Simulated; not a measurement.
# GaIr (P1): convergence with wavefunction cutoff

Aim: find how far wavefunction cutoff must go before the results for GaIr settle, at PBEsol. This setting moves, with any that are tied to it; all else stays.

All numbers are computed with an electronic-structure code; they aren't measurements. Logs are shortened: lines on timing, memory, paths and dates and some standing lists are left out, and cuts for length are marked.

### 1 The cell of the first run

The typed cell holds 2 atoms: a = 3.004 Å, b = 3.004 Å, c = 3.004 Å, α = 90.00°, β = 90.00°, γ = 90.00°.

The cell isn't the ideal one: atoms moved at random, drawn with an rms of 0.05 Å.

### 2 With wavefunction cutoff 200 eV

input.yaml

```yaml
crystal:
  lattice:
    - [3.004, 0.0, 0.0]
    - [0.0, 3.004, 0.0]
    - [0.0, 0.0, 3.004]
  atoms:
    - { symbol: Ir, position: [0.506631, 0.500534, 0.481501] }
    - { symbol: Ga, position: [-0.005844, -0.01528, -0.017033] }
hamiltonian:
  xc: pbesol
  pseudopotentials: { kind: paw }
kpoints:
  mp_grid: { grid: [6, 6, 6] }
scf:
  occupations: { method: fermi_dirac, width: 0.1 }
output:
  forces: true
  stress: true
  eigenvalues: true
basis:
  ecutwfc: "200 eV"
```

Potentials or basis: built-in PAW.

Command:

```
> dft run input.yaml --threads 2 --pin off --max-ram 5632MiB --backend cpu --events-out ev --progress --plain --runs-dir out
```

It took 1.2 s on 2 threads of Arm Neoverse V2, shared host; peak memory 0.28 GiB.

Results:

| Item | Value |
| --- | --- |
| Free energy | -15525.1634 eV |
| Pressure | 0.4 GPa |
| Largest force | 0.602 eV/Å |
| Band gap on the k mesh | none (metal or under the smearing width) |

### 3 With wavefunction cutoff 250 eV

Changes to input.yaml since step 2:

```diff
@@ -20,2 +20,2 @@
 basis:
-  ecutwfc: "200 eV"
+  ecutwfc: "250 eV"
```

Potentials or basis: built-in PAW.

Command:

```
> dft run input.yaml --threads 2 --pin off --max-ram 5632MiB --backend cpu --events-out ev --progress --plain --runs-dir out
```

Wall time 1.5 s (2 threads of Arm Neoverse V2, shared host); peak memory 0.3 GiB.

What came out:

| Quantity | Value |
| --- | --- |
| Free energy | -15540.0230 eV |
| Pressure | 0.3 GPa |
| Largest force | 0.249 eV/Å |
| Band gap on the k mesh | none (metal or under the smearing width) |

### 4 With wavefunction cutoff 300 eV

Changes to input.yaml since step 3:

```diff
@@ -20,2 +20,2 @@
 basis:
-  ecutwfc: "250 eV"
+  ecutwfc: "300 eV"
```

Command:

```
> dft run input.yaml --threads 2 --pin off --max-ram 5632MiB --backend cpu --events-out ev --progress --plain --runs-dir out
```

Run time: 1.6 s. Hardware: 2 threads of Arm Neoverse V2, shared host; peak memory 0.31 GiB.

Results:

```
Free energy            : -15542.6937 eV
Pressure               : 6.0 GPa
Largest force          : 0.412 eV/Å
Band gap on the k mesh : none (metal or under the smearing width)
```

### 5 With wavefunction cutoff 350 eV

Changes to input.yaml since step 4:

```diff
@@ -20,2 +20,2 @@
 basis:
-  ecutwfc: "300 eV"
+  ecutwfc: "350 eV"
```

Command:

```
> dft run input.yaml --threads 2 --pin off --max-ram 5632MiB --backend cpu --events-out ev --progress --plain --runs-dir out
```

It took 1.9 s on 2 threads of Arm Neoverse V2, shared host; peak memory 0.33 GiB.

Results:

```
Free energy            : -15543.0085 eV
Pressure               : 4.6 GPa
Largest force          : 0.422 eV/Å
Band gap on the k mesh : none (metal or under the smearing width)
```

### 6 With wavefunction cutoff 400 eV

Changes to input.yaml since step 5:

```diff
@@ -20,2 +20,2 @@
 basis:
-  ecutwfc: "350 eV"
+  ecutwfc: "400 eV"
```

Potentials or basis: built-in PAW.

Command:

```
> dft run input.yaml --threads 2 --pin off --max-ram 5632MiB --backend cpu --events-out ev --progress --plain --runs-dir out
```

It took 2.1 s on 2 threads of Arm Neoverse V2, shared host; peak memory 0.34 GiB.

The run converged. Its results:

* Free energy: -15543.0245 eV
* Pressure: 4.6 GPa
* Largest force: 0.418 eV/Å
* Band gap on the k mesh: none (metal or under the smearing width)

### 7 With wavefunction cutoff 450 eV

Changes to input.yaml since step 6:

```diff
@@ -20,2 +20,2 @@
 basis:
-  ecutwfc: "400 eV"
+  ecutwfc: "450 eV"
```

Command:

```
> dft run input.yaml --threads 2 --pin off --max-ram 5632MiB --backend cpu --events-out ev --progress --plain --runs-dir out
```

Run time: 2.6 s. Hardware: 2 threads of Arm Neoverse V2, shared host; peak memory 0.35 GiB.

Results (log left out):

| Quantity | Value |
| --- | --- |
| Free energy | -15543.0271 eV |
| Pressure | 4.5 GPa |
| Largest force | 0.418 eV/Å |
| Band gap on the k mesh | none (metal or under the smearing width) |

### 8 With wavefunction cutoff 500 eV

Changes to input.yaml since step 7:

```diff
@@ -20,2 +20,2 @@
 basis:
-  ecutwfc: "450 eV"
+  ecutwfc: "500 eV"
```

Command:

```
> dft run input.yaml --threads 2 --pin off --max-ram 5632MiB --backend cpu --events-out ev --progress --plain --runs-dir out
```

Wall time 2.8 s (2 threads of Arm Neoverse V2, shared host); peak memory 0.36 GiB.

Results (log left out):

- Free energy: -15543.0290 eV
- Pressure: 4.5 GPa
- Largest force: 0.418 eV/Å
- Band gap on the k mesh: none (metal or under the smearing width)

### 9 With wavefunction cutoff 600 eV

Changes to input.yaml since step 8:

```diff
@@ -20,2 +20,2 @@
 basis:
-  ecutwfc: "500 eV"
+  ecutwfc: "600 eV"
```

Potentials or basis: built-in PAW.

Command:

```
> dft run input.yaml --threads 2 --pin off --max-ram 5632MiB --backend cpu --events-out ev --progress --plain --runs-dir out
```

It took 3.4 s on 2 threads of Arm Neoverse V2, shared host; peak memory 0.38 GiB.

Results (log left out):

| Item | Value |
| --- | --- |
| Free energy | -15543.0296 eV |
| Pressure | 4.5 GPa |
| Largest force | 0.418 eV/Å |
| Band gap on the k mesh | none (metal or under the smearing width) |

### 10 With wavefunction cutoff 800 eV

Changes to input.yaml since step 9:

```diff
@@ -20,2 +20,2 @@
 basis:
-  ecutwfc: "600 eV"
+  ecutwfc: "800 eV"
```

Potentials or basis: built-in PAW.

Command:

```
> dft run input.yaml --threads 2 --pin off --max-ram 5632MiB --backend cpu --events-out ev --progress --plain --runs-dir out
```

The program printed:

```text
Warning: RAYON_NUM_THREADS=2 ignored (pool sized by the plan → 2); use --threads N
Engine: dft, aarch64-unknown-linux-gnu
Pseudopotentials: kind: paw
Pseudopotential: Ir, paw, valence charge 17, recommended cutoff 420 eV (normal), Ir.paw
Pseudopotential: Ga, paw, valence charge 13, recommended cutoff 420 eV (normal), Ga.paw
Functional definition: PBEsol
  exchange = pbesol_x
  correlation = pbesol_c
Crystal: 2 atoms, lattice volume = 27.108 Å³
Basis set: ecut = 800 eV, 1357 PW (Γ), exchange–correlation on 60×60×60 points (8 copies of the dense FFT grid, shifted against one another)
Bands: 19, of which v1, the nominal top of the filled ones, is band 15 counted from 1 (14 counted from 0)
Symmetry: 1 space group operations
Space group: P1 (ITA 1), of the structure as read, at distance tolerance 3.0e-5 Å
k-points: 112 of 216 (time reversal used)
Non-local potential: Ir, projectors of the file, l = 0: 3, l = 1: 2, l = 2: 2, l = 3: 1
Non-local potential: Ga, projectors of the file, l = 0: 2, l = 1: 2, l = 2: 3, l = 3: 1
PAW form: soft (Blöchl's): semilocal exchange-correlation on the pseudo side does not see the compensation charge
PAW frozen core: Ir, regenerated for the run's functional, and the local potential with it (the file was generated under x = pbe(κ = 0.804, μ = 0.2195149727645171), c = pbe(β = 0.06672455060314922))
PAW frozen core: Ga, regenerated for the run's functional, and the local potential with it (the file was generated under x = pbe(κ = 0.804, μ = 0.2195149727645171), c = pbe(β = 0.06672455060314922))
PAW one-centre angular grid: Ir, 590 points (default); XC on 64 Gauss nodes
PAW one-centre angular grid: Ga, 590 points (default); XC on 64 Gauss nodes
Initial density: superposition of atomic densities (neutral atoms: chi_scale 0, normalization atom), corrected by the library's trained network
Initial wavefunctions: pseudopotential atomic-orbital guess
Functional: x = pbesol(κ = 0.804, μ = 0.12345679012345678), c = pbesol(β = 0.046)
SCF iter   1: F=—  HF=-15543.035836 eV  |F-HF|=—  |Δ(HF+E_count)|=         —  Δρ=8.36e-3  dr2=1.67e-2  ethr=1.77e-3  ⟨swp⟩=5.7  Hψ=11523  notcnv=0
preconditioner: auto → none  [metal: Δε(μ)=0.118 eV  Ē_g=14.575 eV  σ=0.100 eV  W_gap=0.29  n_scr=6 (ndim 8)  ℏωp=33.5 eV  f_vac=0.000  D(μ)=0.79/eV (n_scr^D=6)  sad-step TF]
SCF iter   2: F=—  HF=-15543.032064 eV  |F-HF|=—  |Δ(HF+E_count)|=   3.77e-3  Δρ=5.03e-3  dr2=8.29e-3  ethr=5.56e-5  ⟨swp⟩=2.1  Hψ=4216  notcnv=0
SCF iter   3: F=—  HF=-15543.030027 eV  |F-HF|=—  |Δ(HF+E_count)|=   2.04e-3  Δρ=9.64e-4  dr2=1.47e-4  ethr=2.76e-5  ⟨swp⟩=2.0  Hψ=2722  notcnv=0
SCF iter   4: F=—  HF=-15543.029947 eV  |F-HF|=—  |Δ(HF+E_count)|=   7.96e-5  Δρ=4.27e-4  dr2=2.15e-5  ethr=4.90e-7  ⟨swp⟩=3.0  Hψ=4163  notcnv=0
SCF iter   5: F=—  HF=-15543.029928 eV  |F-HF|=—  |Δ(HF+E_count)|=   1.96e-5  Δρ=1.07e-4  dr2=1.81e-6  ethr=7.15e-8  ⟨swp⟩=2.8  Hψ=4060  notcnv=0
SCF iter   6: F=—  HF=-15543.029928 eV  |F-HF|=—  |Δ(HF+E_count)|=   9.90e-8  Δρ=1.92e-5  dr2=7.11e-8  ethr=3.33e-10  ⟨swp⟩=6.2  Hψ=13325  notcnv=0
SCF iter   7: F=-15543.029928 eV  HF=-15543.029928 eV  |F-HF|=4.43e-9  |Δ(HF+E_count)|=   1.32e-8  Δρ=3.21e-6  dr2=1.98e-9  ethr=2.37e-10  ⟨swp⟩=5.1  Hψ=8286  notcnv=0
SCF 1 converged in 7 iterations: F = -15543.029928 eV  dr2 = 1.98e-9
SCF converged after 7 iterations
Free energy (F): -15543.029928 eV
Harris-Foulkes:  -15543.029928 eV  (|F-HF|=4.43e-9)
Internal energy: -15543.003760 eV  (E = F + TS)
E sigma→0 (E₀):  -15543.016844 eV
Entropy (-TS):   -0.026167 eV (-13.084 meV/atom)
Fermi energy:    20.966792 eV
--- Per-component energies (eV) ---
  E_band       = -63.597416
  E_kinetic    = 745.168704
  E_local      = -2602.593936  (includes V_loc(G=0)·N_el)
  E_nonlocal   = 504.208660
  E_hartree    = 1150.022288
  E_xc         = -336.943618
  E_vxc        = -360.430680  (∫ρ·V_xc dr)
  E_paw        = -11040.831326  (= ΣΔE_a)
  E_vpaw       = -649.995073  (= ΣTr[D̂ρ^β])
  E_aug_tail   = -0.000015  (compensation charges beyond the density's cutoff)
  E_ewald      = -3963.162780
  E_core_change = 1.128263  (= ΣΔE_core)
  E_smearing   = -0.026167  (= −TS)
  E_closure    = -0.000000  (closes the sum)
  Σ components = -15543.029928   (vs F -15543.029928, Δ=0.00e0)
--- Forces (eV/Å), atoms counted from 1 ---
  atom   1  Ir    -0.25869431    -0.32642156     0.03063113
  atom   2  Ga     0.25868946     0.32641620    -0.03063000
  max |Σ_I F_I| component: 5.36e-6 eV/Å
--- Stress (GPa, compression-positive) ---
        4.503846       0.423743      -0.039638
        0.423743       4.414849      -0.050074
       -0.039638      -0.050074       4.650827
  P = ⅓ Tr σ = 4.5232 GPa (45.232 kbar)
--- Band table (eV; the first three rows and the last of 112) ---
  k-point 0: bands = ["-71.6137", "-28.4610", "-28.4607", "-28.4587", "5.3559", "5.3562", "5.6232", "5.6253", "5.6263", "7.8998", "15.6668", "15.6699", "19.4736", "19.4765", "19.4796", "24.7526", "24.7613", "24.7667", "30.4079"]
  k-point 1: bands = ["-71.6124", "-28.4996", "-28.4578", "-28.4556", "5.3738", "5.4199", "5.6106", "5.6133", "5.6332", "8.4593", "15.7452", "15.7462", "18.7166", "18.7247", "19.4906", "22.6019", "26.0704", "26.0801", "31.5853"]
  k-point 2: bands = ["-71.6097", "-28.5766", "-28.4516", "-28.4494", "5.4094", "5.5447", "5.5857", "5.5876", "5.6490", "10.0459", "14.8384", "15.9153", "17.6633", "17.6713", "19.5164", "21.0442", "28.7956", "28.8256", "30.2470"]
  k-point 111: bands = ["-71.5979", "-28.5822", "-28.5819", "-28.5798", "5.4686", "5.4695", "5.4702", "5.7909", "5.7915", "14.1292", "14.1396", "14.1423", "19.2798", "20.8812", "20.8821", "24.4004", "24.4047", "24.4223", "27.3600"]
```

It took 7.7 s on 2 threads of Arm Neoverse V2, shared host; peak memory 0.44 GiB.

Results:

```
Free energy            : -15543.0299 eV
Pressure               : 4.5 GPa
Largest force          : 0.418 eV/Å
Band gap on the k mesh : none (metal or under the smearing width)
```

### 11 Summary

```tsv
wavefunction cutoff	energy less the tightest run, at zero smearing (meV/atom)	pressure (GPa)	largest force (eV/Å)	SCF cycles	CPU time (s)	peak memory (GiB)
200 eV	8935.74	0.43	0.602	7	2.3	0.28
250 eV	1503.23	0.27	0.249	7	2.8	0.3
300 eV	168.00	5.98	0.412	6	3.1	0.31
350 eV	10.71	4.64	0.422	6	3.6	0.33
400 eV	2.72	4.56	0.418	6	4	0.34
450 eV	1.41	4.54	0.418	6	5.1	0.35
500 eV	0.47	4.53	0.418	6	5.5	0.36
600 eV	0.15	4.53	0.418	6	6.7	0.38
800 eV	0.00	4.52	0.418	7	15	0.44
```

Against the tightest run, the energy stays within 1 meV/atom from 500 eV on; the pressure stays within 0.1 GPa from 400 eV on; the largest force stays within 0.005 eV/Å from 350 eV on. The tightest run that finished is the yardstick and may itself not be fully converged.

Caveats: the PAW data sets come from PBE, with cores solved anew for the run's functional, which leaves a small shift of forces and pressure.
